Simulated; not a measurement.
# Forms of La2S3: one energy to predict

Level of theory: DFT PBE, scalar-relativistic, plane waves, PAW. Settings: cutoff 420 eV, Γ-centred meshes spaced at most about 0.3 Å⁻¹ (2π included), Gaussian smearing. No spin polarisation.

Temperature and zero-point effects are left out. Rows are sorted by volume; energies count from the lowest form computed. Coordination counts S atoms around La (those within 1.25 times the shortest such distance or 1.15 times the sum of covalent radii; a plus sign parts nearer from farther groups; a slash parts the counts of unlike sites). The table shows 6 of 7 forms computed.

```csv
row,form,source,atoms,coordination,V (Å³/atom),gap on mesh (eV),ΔE (meV/atom)
1,Pnma,"Materials Project, matches COD",20,La 7/8,25.2,1.03,0
2,"La2O3 (A sesquioxide) type, P-3m1",invented,5,La 4+3,26.9,2.25,48
3,P6_3/mmc,invented,10,La 4+3,27.7,2.15,?
4,P6/mmm,invented,5,La 6,37.4,0.54,125
5,R-3m,invented,5,La 3,51.9,2.08,866
6,Fmmm,invented,5,La 3,54.2,1.48,855
```

The cell of row 3:

```
La S
1.0
     4.57523    0.00000    0.00000
    -2.28761    3.96226    0.00000
     0.00000    0.00000   15.30673
La S
4 6
Direct
  0.33333 0.66667 0.12423
  0.66667 0.33333 0.62423
  0.33333 0.66667 0.37577
  0.66667 0.33333 0.87577
  0.00000 0.00000 0.25000
  0.00000 0.00000 0.75000
  0.33333 0.66667 0.93200
  0.66667 0.33333 0.43200
  0.33333 0.66667 0.56800
  0.66667 0.33333 0.06800
```

Problem. Estimate the missing energy, and say where the row ranks.

Solution. 120 meV/atom, which puts it above row 2 and level, within the accuracy, with row 4. Counting S atoms around La, row 3 has La 4+3 and the lowest form (row 1) has La 7/8.

The lowest form is a structure that the Crystallography Open Database (COD) lists.

No dispersion correction is applied, so the spacing and binding between layers, chains or molecules are poorly described (R-3m), and this can change margins and order among such cells. Kohn–Sham gaps at this level usually fall short of measured ones. Cells relaxed within their symmetry can be saddle points. Some structure types and database cells were kept out of the candidates from the start, so a known form may be missing.
